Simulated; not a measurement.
**KEuS2: levels along high-symmetry lines**

```xyz
4
Lattice="2.0491 1.1830 7.2737 -2.0491 1.1830 7.2737 0.0000 -2.3660 7.2737" Properties=species:S:1:pos:R:3 pbc="T T T"
K     0.0000    0.0000    0.0000
Eu    0.0000    0.0000   10.9106
S     0.0000    0.0000    5.1358
S     0.0000    0.0000   16.6854
```

Atom numbers follow the list: K1, Eu2, S3, S4.

Structure: COD 2105800, as refined from experiment and not relaxed.

Semilocal functionals without a Hubbard term describe localised f shells poorly; where the shell is localised, the real material differs.

Other magnetic orders may lie lower; this is the state that the run reached.

No spin–orbit coupling, which matters for the heavy atoms here.

Computed with an electronic-structure code, DFT, PBE, all-electron LAPW, scalar-relativistic.

Settings: a Γ-centred 10×10×10 k mesh, Fermi–Dirac smearing of 0.03 eV, basis error target 1 meV/atom, spin-polarised from start moments Eu2 7 μB, ending with a cell moment of 6.00 μB.

Points in fractions of the reciprocal vectors of this cell: Γ (0, 0, 0), T (0.5, 0.5, 0.5), H2 (0.816, 0.184, 0.5), H0 (0.5, -0.184, 0.184), L (0.5, 0, 0), S0 (0.342, -0.342, 0), S2 (0.658, 0, 0.342), F (0.5, 0, 0.5). The path joins them by straight lines in the order Γ–T–H2–H0–L–Γ–S0–S2–F; legs that retrace an earlier one aren't tabulated. Energies are in eV from the Fermi level.

(1) Metal or insulator at this level of theory?

(2) Tabulate bands 34 to 41 of the spin-up channel, counted from the lowest band of the run, along the path.

Answers

(1) No gap opens: metallic or semimetallic.

(2) 
```csv
k (1/Å),point,band 34,band 35,band 36,band 37,band 38,band 39,band 40,band 41
0.00,Γ,-0.44,-0.44,-0.41,0.44,0.52,0.52,3.71,3.71
0.11,,-0.44,-0.44,-0.41,0.37,0.51,0.51,3.72,3.72
0.22,,-0.44,-0.44,-0.41,0.23,0.48,0.48,3.75,3.75
0.32,,-0.44,-0.44,-0.41,0.12,0.44,0.44,3.78,3.78
0.43,T,-0.44,-0.44,-0.41,0.09,0.43,0.43,3.80,3.80
0.67,,-0.44,-0.43,-0.41,0.11,0.16,0.26,3.57,3.80
0.92,,-0.43,-0.39,-0.38,-0.19,-0.10,0.16,3.46,3.61
1.16,,-0.41,-0.39,-0.38,-0.33,-0.30,-0.06,3.54,3.79
1.40,H2,-0.44,-0.44,-0.35,-0.35,-0.32,-0.23,3.85,4.48
1.48,,-0.44,-0.44,-0.35,-0.34,-0.32,-0.23,3.88,4.57
1.55,,-0.44,-0.44,-0.35,-0.34,-0.33,-0.23,3.88,4.69
1.63,,-0.44,-0.44,-0.35,-0.34,-0.32,-0.23,3.88,4.57
1.70,H0,-0.44,-0.44,-0.35,-0.35,-0.32,-0.23,3.85,4.48
1.84,,-0.45,-0.41,-0.36,-0.35,-0.33,-0.22,4.00,4.58
1.99,,-0.46,-0.38,-0.37,-0.34,-0.30,-0.15,3.58,4.87
2.13,,-0.46,-0.40,-0.38,-0.35,-0.12,-0.10,3.08,5.07
2.27,L,-0.46,-0.40,-0.39,-0.35,-0.09,-0.01,2.86,4.96
2.49,,-0.45,-0.40,-0.38,-0.33,-0.03,0.00,2.96,5.04
2.72,,-0.43,-0.41,-0.39,-0.23,0.12,0.20,3.23,4.60
2.94,,-0.44,-0.43,-0.40,0.13,0.37,0.39,3.56,4.04
3.16,Γ,-0.44,-0.44,-0.41,0.44,0.52,0.52,3.71,3.71
3.43,,-0.44,-0.43,-0.40,0.06,0.27,0.37,3.70,3.88
3.69,,-0.43,-0.38,-0.38,-0.25,-0.16,0.12,3.92,3.94
3.95,,-0.40,-0.39,-0.39,-0.35,-0.32,-0.14,3.98,4.33
4.21,S0,-0.44,-0.44,-0.35,-0.34,-0.33,-0.23,3.88,4.69
4.29,,-0.44,-0.44,-0.35,-0.33,-0.33,-0.24,3.91,4.63
4.36,,-0.44,-0.44,-0.35,-0.33,-0.33,-0.24,3.93,4.60
4.43,,-0.44,-0.44,-0.35,-0.33,-0.33,-0.24,3.91,4.63
4.51,S2,-0.44,-0.44,-0.35,-0.34,-0.33,-0.23,3.88,4.69
4.63,,-0.45,-0.38,-0.36,-0.36,-0.34,-0.16,3.43,4.85
4.75,,-0.46,-0.38,-0.37,-0.35,-0.26,-0.06,2.93,5.02
4.87,,-0.46,-0.40,-0.39,-0.35,-0.07,0.02,2.52,5.25
4.99,F,-0.46,-0.40,-0.39,-0.35,0.03,0.05,2.35,5.32
```

The run behind this (4 atoms in its input) took 5.4 min (wall time) on one thread (processor not recorded). The program was a development build.
